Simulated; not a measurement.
# CrSBr (Pmmn): further runs, part 2 of 2

Earlier steps stand in the parts before.

### 3 Single point, PBE, collinear spin, ferromagnetic start

The input, input.yaml:

```yaml
crystal:
  lattice:
    - [3.54045614, 0.0, 0.0]
    - [0.0, 4.75547185, 0.0]
    - [0.0, 0.0, 8.39404235]
  atoms:
    - { symbol: Br, position: [0.5, 0.5, 0.33404214] }
    - { symbol: Br, position: [0.0, 0.0, 0.66595786] }
    - { symbol: Cr, position: [0.0, 0.5, 0.1212566], spin: 3.0 }
    - { symbol: Cr, position: [0.5, 0.0, 0.8787434], spin: 3.0 }
    - { symbol: S, position: [0.0, 0.0, 0.07049857] }
    - { symbol: S, position: [0.5, 0.5, 0.92950143] }
hamiltonian:
  xc: pbe
  pseudopotentials: { kind: paw }
magnetization:
  spin_polarized: true
kpoints:
  mp_grid: { grid: [6, 5, 3] }
scf:
  occupations: { method: fermi_dirac, width: 0.05 }
output:
  forces: true
  stress: true
  eigenvalues: true
  write_density: true
  write_potential: true
  elf: true
  volumetric_format: npy
```

Potentials or basis: built-in PAW.

The run is started by

```console
$ dft run input.yaml --threads 2 --pin off --max-ram 5632MiB --backend cpu --events-out ev --progress --plain --runs-dir out
```

The program printed:

```text
Warning: RAYON_NUM_THREADS=2 ignored (pool sized by the plan → 2); use --threads N
Engine: dft, x86_64-unknown-linux-gnu
Pseudopotentials: kind: paw
Pseudopotential: Br, paw, valence charge 7, recommended cutoff 420 eV (normal), Br.paw
[... 81 lines left out ...]
        0.332912       0.000000       0.000000
        0.000000      -0.082730       0.000000
        0.000000       0.000000       0.449980
  P = ⅓ Tr σ = 0.2334 GPa (2.334 kbar)
--- Band table (eV; the first three rows and the last of 48) ---
  k-point 0 ↑: bands = ["-67.2136", "-67.2123", "-38.5999", "-38.5895", "-38.5665", "-38.5588", "-38.5323", "-38.5275", "-9.4025", "-9.1066", "-8.0105", "-6.3842", "0.1754", "0.6332", "1.2542", "1.9178", "2.5362", "2.6974", "2.8202", "2.8445", "3.4288", "3.9711", "3.9897", "4.2482", "4.4491", "4.4921", "4.6402", "4.8839", "5.3424", "5.4292", "6.1124", "6.1502", "7.4399", "7.5666", "10.3815", "10.4587"]
  k-point 1 ↑: bands = ["-67.2136", "-67.2123", "-38.5999", "-38.5895", "-38.5665", "-38.5588", "-38.5323", "-38.5275", "-9.3386", "-9.1904", "-7.9881", "-6.3841", "0.1774", "0.4868", "1.4711", "1.9234", "2.5021", "2.5735", "2.9632", "3.0076", "3.5010", "3.6802", "3.9712", "4.2790", "4.4488", "4.4920", "4.5529", "4.8142", "5.1662", "5.5953", "6.0227", "6.2332", "7.4891", "7.5527", "10.6679", "11.0651"]
  k-point 2 ↑: bands = ["-67.2135", "-67.2125", "-38.5995", "-38.5913", "-38.5653", "-38.5592", "-38.5319", "-38.5279", "-9.3477", "-9.1135", "-7.8732", "-6.5318", "-0.1102", "0.9739", "1.0908", "1.9417", "2.4442", "2.5525", "2.6771", "2.8495", "3.4248", "3.7153", "3.7968", "3.9417", "4.3627", "4.6329", "4.8215", "4.9826", "4.9844", "5.0236", "6.7303", "7.3665", "7.5052", "7.6408", "10.8917", "10.9259"]
  k-point 23 ↓: bands = ["-64.2221", "-64.2221", "-35.6573", "-35.6573", "-35.6332", "-35.6332", "-35.5891", "-35.5891", "-8.7797", "-8.7797", "-6.8417", "-6.8417", "0.0333", "0.0333", "1.5006", "1.5006", "2.1677", "2.1677", "2.7566", "2.7566", "3.0331", "3.0331", "3.8157", "3.8157", "7.1996", "7.1996", "7.7737", "7.7737", "7.9020", "7.9020", "8.8673", "8.8673", "9.0904", "9.0904", "12.2213", "12.2213"]
```

v_z.tsv:

```text
# z_ang	v_es[eV]	v_tot_up[eV]	v_tot_dn[eV]
# format = dft-planar-average/11
# xc	pbe
# density_cutoff_ev	1680
# datasets	Br=:simpson_from_first_knot:soft	Cr=:simpson_from_first_knot:soft	S=:simpson_from_first_knot:soft
# lattice	3.540456140	0.000000000	0.000000000
# lattice	0.000000000	4.755471850	0.000000000
# lattice	0.000000000	0.000000000	8.394042350
# sites	6
# site	35	1.770228070	2.377735925	2.803963870
# site	35	0.000000000	0.000000000	5.590078480
# site	24	0.000000000	2.377735925	1.017833036
# site	24	1.770228070	0.000000000	7.376209314
# site	16	0.000000000	0.000000000	0.591767982
# site	16	1.770228070	2.377735925	7.802274368
0.000000	4.695725e-1	-1.124986e1	-1.076341e1
0.139901	2.200785e-1	-1.155871e1	-1.110699e1
0.279801	-4.953041e-1	-1.244661e1	-1.203327e1
0.419702	-1.469733e0	-1.365858e1	-1.325661e1
0.559603	-2.378926e0	-1.475367e1	-1.435222e1
0.699504	-2.982581e0	-1.542454e1	-1.497290e1
[... 52 lines left out ...]
8.114241	-4.953041e-1	-1.244661e1	-1.203327e1
8.254142	2.200785e-1	-1.155871e1	-1.110699e1
```

Run time: 14 s. Hardware: 2 threads of Intel Xeon Platinum 8259CL at 2.50GHz (Skylake/Cascade Lake), shared host; peak memory 0.59 GiB.

Results:

* Free energy: -14130.5886 eV
* Pressure: 0.2 GPa
* Largest force: 0.139 eV/Å
* Band gap on the k mesh: 0.43 eV, direct
* Net moment: 6.00 μB per cell
* Absolute moment: 6.64 μB per cell
* Site moments: Br +0.01; Cr +2.71; S -0.10 μB

Forces on the atoms (eV/Å):
```
Br   0.000  0.000  0.021
Br   0.000  0.000 -0.021
Cr   0.000  0.000 -0.060
Cr   0.000  0.000  0.060
S    0.000  0.000 -0.139
S    0.000  0.000  0.139
```

Stress tensor (GPa, compression positive):
```
 0.33  0.00  0.00
 0.00 -0.08  0.00
 0.00  0.00  0.45
```

Caveat: odd divisions of the mesh miss points on the zone boundary, where band edges often lie, so the gap on the mesh can be too wide; only a ferromagnetic start was run, and an antiferromagnetic order may lie lower in energy.

### 4 Relaxation of cell and atoms, BLYP+D4, collinear spin, ferromagnetic start

Changes to input.yaml since step 3:

```diff
@@ -13,4 +13,5 @@
 hamiltonian:
-  xc: pbe
+  xc: blyp
   pseudopotentials: { kind: paw }
+  dispersion: d4
 magnetization:
@@ -18,3 +19,3 @@
 kpoints:
-  mp_grid: { grid: [6, 5, 3] }
+  mp_grid: { grid: [8, 6, 3] }
 scf:
@@ -24,3 +25,2 @@
   stress: true
-  eigenvalues: true
   write_density: true
@@ -29 +29,5 @@
   volumetric_format: npy
+relax:
+  f_tol: 0.01
+  max_steps: 40
+  cell: { stress_tol: 0.05 }
```

The run is started by

```console
$ dft run input.yaml --threads 2 --pin off --max-ram 5632MiB --backend cpu --events-out ev --progress --plain --runs-dir out
```

Wall time 66 s (2 threads of Intel Xeon Platinum 8488C (Sapphire Rapids), shared host); peak memory 0.71 GiB.

The run converged. Its results:

```yaml
Free_energy: -14180.9002 eV
Relaxed_volume: 21.61 Å³/atom
Relaxed_cell: a = 3.537 Å, b = 4.728 Å, c = 7.755 Å, α = 90.00°, β = 90.00°, γ = 90.00°
Space_group_after_relaxing_to_0.05_Å: Pmmn (No. 59)
Energy_gained_by_relaxing: 13.2 meV/atom
Ionic_steps: 7
Pressure_after_relaxing: 0.0 GPa
Band_gap_on_the_k_mesh: 0.42 eV, direct
Net_moment: 6.00 μB per cell
Absolute_moment: 6.46 μB per cell
Site_moments: Br +0.02; Cr +2.69; S -0.07 μB
```

Step by step:
```
step  energy change (eV)  largest force (eV/Å)  volume (Å³)
   1              0.0000                0.2423       141.33
   2             -0.0483                0.2121       132.71
   3             -0.0733                0.0908       131.56
   4             -0.0804                0.0342       129.44
   5             -0.0809                0.0100       129.64
   6             -0.0809                0.0017       129.68
   7             -0.0791                0.0017       129.68
```

Final structure:
```
CELL_PARAMETERS angstrom
3.53709 0.00000 0.00000
0.00000 4.72753 0.00000
0.00000 0.00000 7.75508
ATOMIC_POSITIONS crystal
Br 0.50000 0.50000 0.36110
Br 0.00000 0.00000 0.63890
Cr 0.00000 0.50000 0.13051
Cr 0.50000 0.00000 0.86949
S 0.00000 0.00000 0.07824
S 0.50000 0.50000 0.92176
```

Levels at points of the mesh, in eV from the valence-band top:
Spin up:
```tsv
k point	band 26	band 27	band 28	band 29	band 30	band 31	band 32	band 33	band 34	band 35
(0.00, 0.00, 0.00)	-1.18	-0.93	-0.72	-0.37	-0.23	0.50	0.53	1.70	1.91	4.79
(0.00, -0.50, 0.00)	-1.21	-0.62	-0.62	-0.46	-0.46	2.03	2.03	2.41	2.41	5.61
(-0.50, 0.00, 0.00)	-1.10	-0.93	-0.93	-0.68	-0.68	0.44	0.44	1.81	1.81	5.09
(-0.50, -0.50, 0.00)	-1.09	-0.92	-0.92	-0.59	-0.59	1.94	1.94	2.44	2.44	5.89
```
Spin down:
```csv
k point,band 20,band 21,band 22,band 23,band 24,band 25,band 26,band 27,band 28,band 29
"(0.00, 0.00, 0.00)",-2.32,-2.27,-1.17,-0.79,-0.69,0.96,1.03,1.14,1.85,1.90
"(0.00, -0.50, 0.00)",-2.25,-1.83,-1.83,-1.83,-1.83,1.04,1.04,1.80,1.80,2.12
"(-0.50, 0.00, 0.00)",-2.75,-2.11,-2.11,-1.94,-1.94,1.17,1.17,1.64,1.64,1.87
"(-0.50, -0.50, 0.00)",-3.08,-2.62,-2.62,-1.99,-1.99,1.54,1.54,2.04,2.04,2.07
```

Caveat: odd divisions of the mesh miss points on the zone boundary, where band edges often lie, so the gap on the mesh can be too wide; the plane-wave basis is chosen anew once the cell has moved, so the energies of steps on either side of that aren't comparable; only a ferromagnetic start was run, and an antiferromagnetic order may lie lower in energy; the PAW data sets come from PBE, with cores solved anew for the run's functional, which leaves a small shift of forces and pressure.

### 5 Summary

| task | level | cell | k mesh | gap on the mesh (eV) | pressure (GPa) | moment (μB) | relaxed volume (Å³/atom) |
| --- | --- | --- | --- | --- | --- | --- | --- |
| relaxation of cell and atoms | PBE+D4 | relaxed | 6 × 5 × 3 | 0.41 | 0.0 | 6.00 | 21.83 |
| single point | PBE | as given | 6 × 5 × 3 | 0.43 | 0.2 | 6.00 | - |
| relaxation of cell and atoms | BLYP+D4 | relaxed | 8 × 6 × 3 | 0.42 | 0.0 | 6.00 | 21.61 |

Alike in all rows: potentials or basis built-in PAW; spin collinear, ferromagnetic start; cutoff (eV) 420; smearing fermi-dirac 0.05 eV.

Caveats: odd divisions of the mesh miss points on the zone boundary, where band edges often lie, so the gap on the mesh can be too wide; only a ferromagnetic start was run, and an antiferromagnetic order may lie lower in energy; the plane-wave basis is chosen anew once the cell has moved, so the energies of steps on either side of that aren't comparable (some runs); the PAW data sets come from PBE, with cores solved anew for the run's functional, which leaves a small shift of forces and pressure (some runs).

Absolute energies hang on the potentials; compare differences alone.

### 6 How close it comes

Step 3. The gap isn't set beside the measured one, since this odd mesh misses points on the zone boundary.
